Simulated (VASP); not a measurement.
# SrFeO3: relaxation of cell and atoms with r2SCAN+D3(BJ)

Crystal: SrFeO3.

```xyz
5
Lattice="3.8288 0.0000 0.0000 0.0000 3.8288 0.0000 0.0000 0.0000 3.8288" Properties=species:S:1:pos:R:3 pbc="T T T"
Sr    0.0000    0.0000    0.0000
Fe    1.9144    1.9144    1.9144
O     1.9144    1.9144    0.0000
O     1.9144    0.0000    1.9144
O     0.0000    1.9144    1.9144
```

The cell is a database's computed one.

| Item | Value |
| --- | --- |
| Program | VASP 6.6.1 |
| Task | relaxation of cell and atoms |
| Functional | r2SCAN |
| Dispersion | D3(BJ) |
| Potentials or basis | VASP PAW PBE potentials, release 64 (Sr_sv, Fe, O) |
| Cutoff | 600 eV |
| k mesh | 7 × 7 × 7 |
| Occupations | gaussian, width 0.05 eV |
| Spin | collinear spin, ferromagnetic start |
| Starting moments | [0.0, 3.0, 0.0, 0.0, 0.0] μB |
| Further INCAR settings | ALGO = Normal; EDIFF = 1e-07; IBRION = 2; EDIFFG = -0.005; NSW = 60; ISIF = 3 |

The relaxed volume is 11.15 Å³/atom and the relaxed cell is a = 3.820 Å, b = 3.820 Å, c = 3.820 Å, α = 90.00°, β = 90.00°, γ = 90.00°. The space group after relaxing (to 0.05 Å) is Pm-3m (No. 221), the energy gained by relaxing is 0.3 meV/atom and the ionic steps are 3. The pressure after relaxing is 0.0 GPa. The band gap on the k mesh is none (metal or under the smearing width), the net moment is 3.88 μB per cell and the site moments are Sr +0.01; Fe +3.33; O +0.13 μB. The valence electrons inside the program's atomic spheres are Sr 8.10; Fe 7.10; O 5.04 and the dispersion energy per atom is -0.102 eV.

The path:
| step | energy change (eV) | largest force (eV/Å) | pressure (GPa) | volume (Å³) |
| --- | --- | --- | --- | --- |
| 1 | 0.0000 | 0.0000 | -1.18 | 56.13 |
| 2 | -0.0005 | 0.0000 | 0.99 | 55.46 |
| 3 | -0.0014 | 0.0000 | 0.01 | 55.76 |

Final structure:
```
CELL_PARAMETERS angstrom
3.82029 0.00000 0.00000
0.00000 3.82029 0.00000
0.00000 0.00000 3.82029
ATOMIC_POSITIONS crystal
Sr 0.00000 0.00000 0.00000
Fe 0.50000 0.50000 0.50000
O 0.50000 0.50000 0.00000
O 0.50000 0.00000 0.50000
O 0.00000 0.50000 0.50000
```

Levels at points of the mesh, in eV from the Fermi level:
Spin up:
| k point | band 16 | band 17 | band 18 | band 19 | band 20 | band 21 | band 22 | band 23 | band 24 |
| --- | --- | --- | --- | --- | --- | --- | --- | --- | --- |
| (0.00, 0.00, 0.00) | -2.21 | -2.21 | -2.21 | -1.33 | -1.33 | -1.33 | 5.58 | 5.58 | 6.98 |
Spin down:
| k point | band 14 | band 15 | band 16 | band 17 | band 18 | band 19 |
| --- | --- | --- | --- | --- | --- | --- |
| (0.00, 0.00, 0.00) | -1.03 | -1.03 | -1.03 | -0.17 | -0.17 | -0.17 |

Run time: 4.6 min on 1 thread of Intel(R) Xeon(R) 6975P-C (Granite Rapids), with other jobs on the host, peak memory 0.26 GiB.

Caveat: the PAW data sets were made with another functional, which shifts forces and pressure a little; a cell with one magnetic atom can't hold antiferromagnetic order, which such compounds often take; semilocal functionals often make such compounds metallic where correlation or magnetic order opens a gap, which also shifts bond lengths; pairwise dispersion overbinds metals, which lowers pressure and volume. With open d or f shells a metallic result of r2SCAN can be an artefact of self-interaction; +U or a hybrid may open a gap.
